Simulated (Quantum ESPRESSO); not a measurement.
# CaMn2P2 (P-3m1) in Quantum ESPRESSO: band structure with LDA

Aim: the band structure of CaMn2P2 with LDA.

All numbers are computed with Quantum ESPRESSO 7.5; they aren't measurements. Logs are shortened: lines on timing, memory, paths and dates and some standing lists are left out, and cuts for length are marked.

**What was measured.**

From “First-order transitions at the Neel temperatures of trigonal SrMn2P2 and CaMn2P2 single crystals containing corrugated-honeycomb Mn sublattices”, 2021, arxiv:2105.02394, for a bulk crystal of CaMn2P2: band gap 0.088 ± 0.001 eV (from transport).

The results are compared with them further down.

## Step 1: Starting point

It takes space group P-3m1 (No. 164, trigonal). Conventional cell: a = 3.795 Å, b = 3.795 Å, c = 6.782 Å, α = 90.00°, β = 90.00°, γ = 120.00°. Mn (site symmetry 3m) is surrounded by 4 P at 2.27 to 2.30 Å. Around Ca (site symmetry -3m) lie 6 P at 2.91 Å. P (site symmetry 3m) is surrounded by 4 Mn at 2.27 to 2.30 Å.

The cell is a database's computed one.

## Step 2: Band structure, LDA, collinear spin, ferromagnetic start

The input, pw.in:

```
&CONTROL
  calculation = 'scf'
  prefix = 'pwscf'
  outdir = './tmp'
  pseudo_dir = './pseudo'
  tprnfor = .true.
  tstress = .true.
  disk_io = 'low'
/
&SYSTEM
  ibrav = 0
  nat = 5
  ntyp = 3
  ecutwfc = 45
  ecutrho = 360
  nbnd = 37
  occupations = 'smearing'
  smearing = 'fd'
  degauss = 0.00367493
  nspin = 2
  starting_magnetization(1) = 0.2667
  starting_magnetization(2) = 0
  starting_magnetization(3) = 0
/
&ELECTRONS
  conv_thr = 1d-09
  electron_maxstep = 120
  mixing_beta = 0.3
/
ATOMIC_SPECIES
Mn    54.9380 mn_lda_v1.5.uspp.F.UPF
Ca    40.0780 ca_lda_v1.uspp.F.UPF
P     30.9738 p_lda_v1.5.uspp.F.UPF
CELL_PARAMETERS bohr
   7.1706691997    0.0000000000    0.0000000000
  -3.5853345998    6.2099816891    0.0000000000
   0.0000000000    0.0000000000   12.8156388073
ATOMIC_POSITIONS bohr
Mn     3.5853346002    2.0699938962    4.9128751368
Mn    -0.0000000004    4.1399877929    7.9027636705
Ca     0.0000000000    0.0000000000    0.0000000000
P     -0.0000000004    4.1399877929    3.6139460655
P      3.5853346002    2.0699938962    9.2016927419
K_POINTS automatic
8 8 4 0 0 0
```

The input, pp_density.in:

```
&INPUTPP
  prefix = 'pwscf'
  outdir = './tmp'
  filplot = 'density.dat'
  plot_num = 0
/
&PLOT
  nfile = 1
  filepp(1) = 'density.dat'
  iflag = 3
  output_format = 6
  fileout = 'density.cube'
/
```

The input, pp_potential.in:

```
&INPUTPP
  prefix = 'pwscf'
  outdir = './tmp'
  filplot = 'potential.dat'
  plot_num = 11
/
&PLOT
  nfile = 1
  filepp(1) = 'potential.dat'
  iflag = 3
  output_format = 6
  fileout = 'potential.cube'
/
```

The input, pp_spin.in:

```
&INPUTPP
  prefix = 'pwscf'
  outdir = './tmp'
  filplot = 'spin.dat'
  plot_num = 6
/
&PLOT
  nfile = 1
  filepp(1) = 'spin.dat'
  iflag = 3
  output_format = 6
  fileout = 'spin.cube'
/
```

The input, bands.in:

```
&CONTROL
  calculation = 'bands'
  prefix = 'pwscf'
  outdir = './tmp'
  pseudo_dir = './pseudo'
  disk_io = 'low'
  verbosity = 'high'
/
&SYSTEM
  ibrav = 0
  nat = 5
  ntyp = 3
  ecutwfc = 45
  ecutrho = 360
  nbnd = 37
  occupations = 'smearing'
  smearing = 'fd'
  degauss = 0.00367493
  nspin = 2
  starting_magnetization(1) = 0.2667
  starting_magnetization(2) = 0
  starting_magnetization(3) = 0
/
&ELECTRONS
  conv_thr = 1d-08
  electron_maxstep = 120
  mixing_beta = 0.3
  diago_full_acc = .true.
/
ATOMIC_SPECIES
Mn    54.9380 mn_lda_v1.5.uspp.F.UPF
Ca    40.0780 ca_lda_v1.uspp.F.UPF
P     30.9738 p_lda_v1.5.uspp.F.UPF
CELL_PARAMETERS bohr
   7.1706691997    0.0000000000    0.0000000000
  -3.5853345998    6.2099816891    0.0000000000
   0.0000000000    0.0000000000   12.8156388073
ATOMIC_POSITIONS bohr
Mn     3.5853346002    2.0699938962    4.9128751368
Mn    -0.0000000004    4.1399877929    7.9027636705
Ca     0.0000000000    0.0000000000    0.0000000000
P     -0.0000000004    4.1399877929    3.6139460655
P      3.5853346002    2.0699938962    9.2016927419
K_POINTS crystal
60
 0.0000000000  0.0000000000  0.0000000000 1
 0.0625000000  0.0000000000  0.0000000000 1
 0.1250000000  0.0000000000  0.0000000000 1
 0.1875000000  0.0000000000  0.0000000000 1
 0.2500000000  0.0000000000  0.0000000000 1
 0.3125000000  0.0000000000  0.0000000000 1
 0.3750000000  0.0000000000  0.0000000000 1
 0.4375000000  0.0000000000  0.0000000000 1
 0.5000000000  0.0000000000  0.0000000000 1
 0.4583333333  0.0833333333  0.0000000000 1
 0.4166666667  0.1666666667  0.0000000000 1
 0.3750000000  0.2500000000  0.0000000000 1
 0.3333333333  0.3333333333  0.0000000000 1
 0.2962962963  0.2962962963  0.0000000000 1
 0.2592592593  0.2592592593  0.0000000000 1
 0.2222222222  0.2222222222  0.0000000000 1
 0.1851851852  0.1851851852  0.0000000000 1
 0.1481481481  0.1481481481  0.0000000000 1
 0.1111111111  0.1111111111  0.0000000000 1
 0.0740740741  0.0740740741  0.0000000000 1
 0.0370370370  0.0370370370  0.0000000000 1
 0.0000000000  0.0000000000  0.0000000000 1
 0.0000000000  0.0000000000  0.1250000000 1
 0.0000000000  0.0000000000  0.2500000000 1
 0.0000000000  0.0000000000  0.3750000000 1
 0.0000000000  0.0000000000  0.5000000000 1
 0.0625000000  0.0000000000  0.5000000000 1
 0.1250000000  0.0000000000  0.5000000000 1
 0.1875000000  0.0000000000  0.5000000000 1
 0.2500000000  0.0000000000  0.5000000000 1
 0.3125000000  0.0000000000  0.5000000000 1
 0.3750000000  0.0000000000  0.5000000000 1
 0.4375000000  0.0000000000  0.5000000000 1
 0.5000000000  0.0000000000  0.5000000000 1
 0.4666666667  0.0666666667  0.5000000000 1
 0.4333333333  0.1333333333  0.5000000000 1
 0.4000000000  0.2000000000  0.5000000000 1
 0.3666666667  0.2666666667  0.5000000000 1
 0.3333333333  0.3333333333  0.5000000000 1
 0.3030303030  0.3030303030  0.5000000000 1
 0.2727272727  0.2727272727  0.5000000000 1
 0.2424242424  0.2424242424  0.5000000000 1
 0.2121212121  0.2121212121  0.5000000000 1
 0.1818181818  0.1818181818  0.5000000000 1
 0.1515151515  0.1515151515  0.5000000000 1
 0.1212121212  0.1212121212  0.5000000000 1
 0.0909090909  0.0909090909  0.5000000000 1
 0.0606060606  0.0606060606  0.5000000000 1
 0.0303030303  0.0303030303  0.5000000000 1
 0.0000000000  0.0000000000  0.5000000000 1
 0.5000000000  0.0000000000  0.5000000000 1
 0.5000000000  0.0000000000  0.3750000000 1
 0.5000000000  0.0000000000  0.2500000000 1
 0.5000000000  0.0000000000  0.1250000000 1
 0.5000000000  0.0000000000  0.0000000000 1
 0.3333333333  0.3333333333  0.0000000000 1
 0.3333333333  0.3333333333  0.1250000000 1
 0.3333333333  0.3333333333  0.2500000000 1
 0.3333333333  0.3333333333  0.3750000000 1
 0.3333333333  0.3333333333  0.5000000000 1
```

Potentials or basis: GBRV 1.5 LDA.

On the command line:

```sh
> OMP_NUM_THREADS=1 mpirun -n 2 pw.x -nk 2 -in pw.in > pw.out
> OMP_NUM_THREADS=1 mpirun -n 1 pp.x -in pp_density.in > pp_density.out
> OMP_NUM_THREADS=1 mpirun -n 1 pp.x -in pp_potential.in > pp_potential.out
> OMP_NUM_THREADS=1 mpirun -n 1 pp.x -in pp_spin.in > pp_spin.out
> OMP_NUM_THREADS=1 mpirun -n 2 pw.x -nk 2 -in bands.in > bands.out
```

pw.out:

```text
This program is part of the open-source Quantum ESPRESSO suite
     for quantum simulation of materials; please cite
         "P. Giannozzi et al., J. Phys.:Condens. Matter 21 395502 (2009);
         "P. Giannozzi et al., J. Phys.:Condens. Matter 29 465901 (2017);
         "P. Giannozzi et al., J. Chem. Phys. 152 154105 (2020);
     in publications or presentations arising from this work. More details at

     Message from routine setup:
     using ibrav=0 with symmetry is DISCOURAGED, use correct ibrav instead

     K-points division:     npool     =       2
     Subspace diagonalization in iterative solution of the eigenvalue problem:
     a serial algorithm will be used

     G-vector sticks info
     --------------------
     sticks:   dense  smooth     PW     G-vecs:    dense   smooth      PW
     Sum        1285     649    199                65801    23323    3767

     Using Slab Decomposition

     bravais-lattice index     =            0
     lattice parameter (alat)  =       7.1707  a.u.
     unit-cell volume          =     570.6769 (a.u.)^3
     number of atoms/cell      =            5
     number of atomic types    =            3
     number of electrons       =        50.00
     number of Kohn-Sham states=           37
     kinetic-energy cutoff     =      45.0000  Ry
     charge density cutoff     =     360.0000  Ry
     scf convergence threshold =      1.0E-09
     mixing beta               =       0.3000
     number of iterations used =            8  plain     mixing
     Exchange-correlation=  SLA  PZ   NOGX NOGC
                           (   1   1   0   0   0   0   0)

     celldm(1)=   7.170669  celldm(2)=   0.000000  celldm(3)=   0.000000
     celldm(4)=   0.000000  celldm(5)=   0.000000  celldm(6)=   0.000000

     crystal axes: (cart. coord. in units of alat)
               a(1) = (   1.000000   0.000000   0.000000 )
               a(2) = (  -0.500000   0.866025   0.000000 )
               a(3) = (   0.000000   0.000000   1.787231 )

     reciprocal axes: (cart. coord. in units 2 pi/alat)
               b(1) = (  1.000000  0.577350 -0.000000 )
               b(2) = (  0.000000  1.154701  0.000000 )
               b(3) = (  0.000000 -0.000000  0.559525 )

     PseudoPot. # 1 for Mn read from file:
     mn_lda_v1.5.uspp.F.UPF
     Pseudo is Ultrasoft + core correction, Zval = 15.0
     Generated by new atomic code, or converted to UPF format
     Using radial grid of  859 points,  6 beta functions with:
                l(1) =   0
                l(2) =   0
                l(3) =   1
                l(4) =   1
                l(5) =   2
[... 114 lines left out ...]
     estimated scf accuracy    <       1.63464229 Ry
[... 154 lines left out ...]
     iteration # 17     ecut=    45.00 Ry     beta= 0.30
     Davidson diagonalization with overlap
     ethr =  6.09E-12,  avg # of iterations =  2.1

     Magnetic moment per site  (integrated on atomic sphere of radius R)
     atom   1 (R=0.247)  charge= 12.8677  magn=  1.6546
     atom   2 (R=0.247)  charge= 12.8677  magn=  1.6546
     atom   3 (R=0.316)  charge=  8.3644  magn= -0.0047
     atom   4 (R=0.247)  charge=  2.6867  magn= -0.0592
     atom   5 (R=0.247)  charge=  2.6867  magn= -0.0592

     End of self-consistent calculation

 ------ SPIN UP ------------

          k = 0.0000 0.0000 0.0000 (  2937 PWs)   bands (ev):

   -68.5256 -68.4973 -37.7639 -37.7639 -37.6936 -37.6936 -37.5135 -37.4421
   -29.3163 -10.6662 -10.5484 -10.5484  -1.2778   0.0844   5.5299   6.7766
     6.7766   6.9141   7.0870   7.0870   8.8643   8.8643   9.7134  10.0666
    10.0666  12.1683  12.1683  12.6735  13.2433  13.5231  13.5231  14.3021
    14.3021  14.4724  15.1160  15.1160  15.4963
[... 99 lines left out ...]
   -68.5159 -68.5065 -37.7737 -37.7627 -37.7244 -37.6867 -37.4791 -37.4573
   -29.2992 -10.7454 -10.6166 -10.5920   0.1370   0.5091   5.2910   5.6025
     6.8717   7.3707   7.6003   7.8533   8.5381   8.7551   8.9881   9.3758
     9.9146   9.9565  10.0114  10.3096  11.2697  12.4695  13.6046  15.0614
    15.7687  15.7914  16.0673  16.2523  16.5374

          k = 0.0000-0.5774-0.2798 (  2912 PWs)   bands (ev):

   -68.5159 -68.5065 -37.7737 -37.7627 -37.7244 -37.6867 -37.4791 -37.4573
   -29.2992 -10.7452 -10.6166 -10.5920   0.0986   0.5632   5.2220   5.5322
     6.9286   7.4268   7.6303   7.8060   8.5100   8.8143   9.0074   9.3172
     9.8972   9.9173   9.9925  10.3950  11.8170  12.6912  13.0402  15.0115
    15.3466  15.3557  16.0723  16.3327  16.4384
[... 155 lines left out ...]
   -68.5159 -68.5065 -37.7760 -37.7588 -37.7265 -37.6862 -37.4792 -37.4572
   -29.2992 -10.7295 -10.6168 -10.6081   0.1521   0.4722   5.4757   5.7726
     6.7948   7.1691   7.5728   7.7845   8.4196   8.7554   8.9652   9.3606
     9.6336   9.8647  10.2886  10.5629  11.1378  12.2699  14.0425  14.8084
    15.4691  16.1045  16.3516  16.7851  16.9651

 ------ SPIN DOWN ----------

          k = 0.0000 0.0000 0.0000 (  2937 PWs)   bands (ev):

   -66.6288 -66.5984 -35.8534 -35.8517 -35.8517 -35.7765 -35.7748 -35.7748
   -29.3199 -10.6754 -10.5495 -10.5495  -1.2138   0.1344   5.6099   7.4896
     7.5530   7.5530   7.7797   7.7797   9.9657   9.9657  11.1021  11.4477
    11.4477  12.8116  13.0226  13.0226  13.8082  14.2242  14.2242  14.3680
    14.3680  14.5580  15.5161  15.5161  16.0973
[... 99 lines left out ...]
   -66.6183 -66.6082 -35.8788 -35.8675 -35.8627 -35.7672 -35.7649 -35.7576
   -29.3028 -10.7468 -10.6257 -10.5932   0.1878   0.5533   5.5017   5.8474
     7.3718   7.7853   7.9262   8.3022   9.6154   9.7039  10.2213  10.5130
    11.1658  11.2388  11.4432  11.5216  12.2700  13.4155  14.1855  15.5105
    15.9547  16.0715  16.1383  16.4357  16.7109

          k = 0.0000-0.5774-0.2798 (  2912 PWs)   bands (ev):

   -66.6183 -66.6082 -35.8788 -35.8675 -35.8627 -35.7672 -35.7649 -35.7576
   -29.3028 -10.7466 -10.6258 -10.5932   0.1482   0.6084   5.4585   5.7295
     7.4661   7.8336   8.0193   8.2058   9.6730   9.7671  10.2345  10.3658
    11.1250  11.2211  11.5642  11.6221  12.5876  13.6585  13.6696  15.4989
    15.5359  15.6780  16.0763  16.4510  16.9201
[... 155 lines left out ...]
   -66.6183 -66.6082 -35.8770 -35.8683 -35.8639 -35.7671 -35.7639 -35.7585
   -29.3028 -10.7309 -10.6259 -10.6094   0.2047   0.5150   5.7204   6.0180
     7.1904   7.6023   7.9045   8.1177   9.4964   9.8000  10.0648  10.5460
    11.0869  11.2967  11.5750  11.8061  12.1290  13.3368  14.5212  15.0649
    15.6937  16.1613  16.5679  17.0054  17.0980

     the Fermi energy is    10.7022 ev

!    total energy              =    -528.67651138 Ry
     estimated scf accuracy    <          2.0E-10 Ry
     smearing contrib. (-TS)   =      -0.00211947 Ry
     internal energy E=F+TS    =    -528.67439191 Ry

     The total energy is F=E-TS. E is the sum of the following terms:
     one-electron contribution =    -340.95542584 Ry
     hartree contribution      =     188.70670136 Ry
     xc contribution           =     -76.25455979 Ry
     ewald contribution        =    -300.17110763 Ry

     total magnetization       =     3.45 Bohr mag/cell
     absolute magnetization    =     3.86 Bohr mag/cell

     convergence has been achieved in  17 iterations

     Forces acting on atoms (cartesian axes, Ry/au):

     atom    1 type  1   force =     0.00000000    0.00000000    0.00912141
     atom    2 type  1   force =     0.00000000    0.00000000   -0.00912141
     atom    3 type  2   force =     0.00000000    0.00000000    0.00000000
     atom    4 type  3   force =     0.00000000    0.00000000    0.02332085
     atom    5 type  3   force =    -0.00000000   -0.00000000   -0.02332085

     Total force =     0.035414     Total SCF correction =     0.000007

     Computing stress (Cartesian axis) and pressure

          total   stress  (Ry/bohr**3)                   (kbar)     P=      -93.21
  -0.00062707   0.00000000   0.00000000          -92.24        0.00        0.00
   0.00000000  -0.00062707   0.00000000            0.00      -92.24        0.00
  -0.00000000  -0.00000000  -0.00064677           -0.00       -0.00      -95.14

=------------------------------------------------------------------------------=
   JOB DONE.
=------------------------------------------------------------------------------=
```

Wall time 3.2 min (2 MPI ranks of AMD EPYC 9R14 (Zen 4), shared host); peak memory 0.52 GiB.

What came out:

```yaml
Free_energy: -7193.0104 eV
Pressure: -9.3 GPa
Largest_force: 0.600 eV/Å
Band_gap_on_the_k_mesh: none (metal or under the smearing width)
Net_moment: 3.45 μB per cell
Absolute_moment: 3.86 μB per cell
Site_moments: Mn +1.65; Ca -0.00; P -0.06 μB
Valence_electrons_inside_the_program's_atomic_spheres: Mn 12.87; Ca 8.36; P 2.69
```

Forces on the atoms (eV/Å):
```
Mn   0.000  0.000  0.235
Mn   0.000  0.000 -0.235
Ca   0.000  0.000  0.000
P    0.000  0.000  0.600
P    0.000  0.000 -0.600
```

Stress tensor (GPa, compression positive):
```
-9.22  0.00  0.00
 0.00 -9.22  0.00
 0.00  0.00 -9.51
```

Levels at the corners of the path, in eV from the Fermi level:
Spin up:
| point | band 23 | band 24 | band 25 | band 26 | band 27 | band 28 | band 29 | band 30 | band 31 | band 32 |
| --- | --- | --- | --- | --- | --- | --- | --- | --- | --- | --- |
| Γ | -0.99 | -0.64 | -0.64 | 1.47 | 1.47 | 1.97 | 2.54 | 2.82 | 2.82 | 3.60 |
| M | -1.72 | -1.23 | -0.78 | -0.71 | -0.66 | -0.55 | 0.26 | 1.57 | 3.21 | 4.81 |
| K | -1.37 | -1.37 | -1.31 | -0.72 | -0.72 | -0.03 | -0.03 | 1.52 | 4.44 | 4.44 |
| Γ | -0.99 | -0.64 | -0.64 | 1.47 | 1.47 | 1.97 | 2.54 | 2.82 | 2.82 | 3.60 |
| A | -0.98 | -0.73 | -0.73 | 0.58 | 1.54 | 1.54 | 2.25 | 2.25 | 3.72 | 3.77 |
| L | -1.69 | -1.39 | -0.81 | -0.79 | -0.71 | -0.31 | 1.11 | 1.99 | 2.34 | 4.31 |
| H | -1.44 | -1.44 | -1.38 | -0.77 | -0.77 | 0.42 | 0.42 | 1.21 | 3.56 | 3.56 |
| A | -0.98 | -0.73 | -0.73 | 0.58 | 1.54 | 1.54 | 2.25 | 2.25 | 3.72 | 3.77 |
| L | -1.69 | -1.39 | -0.81 | -0.79 | -0.71 | -0.31 | 1.11 | 1.99 | 2.34 | 4.31 |
| M | -1.72 | -1.23 | -0.78 | -0.71 | -0.66 | -0.55 | 0.26 | 1.57 | 3.21 | 4.81 |
| K | -1.37 | -1.37 | -1.31 | -0.72 | -0.72 | -0.03 | -0.03 | 1.52 | 4.44 | 4.44 |
| H | -1.44 | -1.44 | -1.38 | -0.77 | -0.77 | 0.42 | 0.42 | 1.21 | 3.56 | 3.56 |
Spin down:
```csv
point,band 19,band 20,band 21,band 22,band 23,band 24,band 25,band 26,band 27,band 28
Γ,-2.92,-2.92,-0.74,-0.74,0.40,0.75,0.75,2.11,2.32,2.32
M,-2.83,-2.34,-1.21,-0.97,-0.45,0.06,0.22,0.53,0.71,0.75
K,-2.87,-2.87,-1.44,-0.94,-0.27,-0.27,0.20,0.65,0.65,1.16
Γ,-2.92,-2.92,-0.74,-0.74,0.40,0.75,0.75,2.11,2.32,2.32
A,-2.79,-2.79,-0.57,-0.57,0.48,0.55,0.55,1.14,2.02,2.02
L,-2.68,-2.50,-1.03,-0.94,-0.47,-0.34,0.42,0.52,0.86,0.92
H,-2.75,-2.75,-1.33,-0.92,-0.46,-0.46,0.10,0.75,0.75,1.55
A,-2.79,-2.79,-0.57,-0.57,0.48,0.55,0.55,1.14,2.02,2.02
L,-2.68,-2.50,-1.03,-0.94,-0.47,-0.34,0.42,0.52,0.86,0.92
M,-2.83,-2.34,-1.21,-0.97,-0.45,0.06,0.22,0.53,0.71,0.75
K,-2.87,-2.87,-1.44,-0.94,-0.27,-0.27,0.20,0.65,0.65,1.16
H,-2.75,-2.75,-1.33,-0.92,-0.46,-0.46,0.10,0.75,0.75,1.55
```

Caveat: only a ferromagnetic start was run, and an antiferromagnetic order may lie lower in energy.

## Step 3: Comparison with measurements

Step 2. Measured gap of CaMn2P2: 0.088 eV (from transport; “First-order transitions at the Neel temperatures of trigonal SrMn2P2 and CaMn2P2 single crystals containing corrugated-honeycomb Mn sublattices”, 2021, arxiv:2105.02394). This calculation gives 0.00 eV (-0.09 eV). The value is that of LDA on a finite k mesh, which can miss the band edges, without temperature or zero-point motion. Semilocal functionals fall short of measured gaps as a rule. The run's magnetic order (collinear spin, ferromagnetic start) needn't be the measured crystal's. The cell is a database's relaxed one, not the measured one, which moves gaps too.
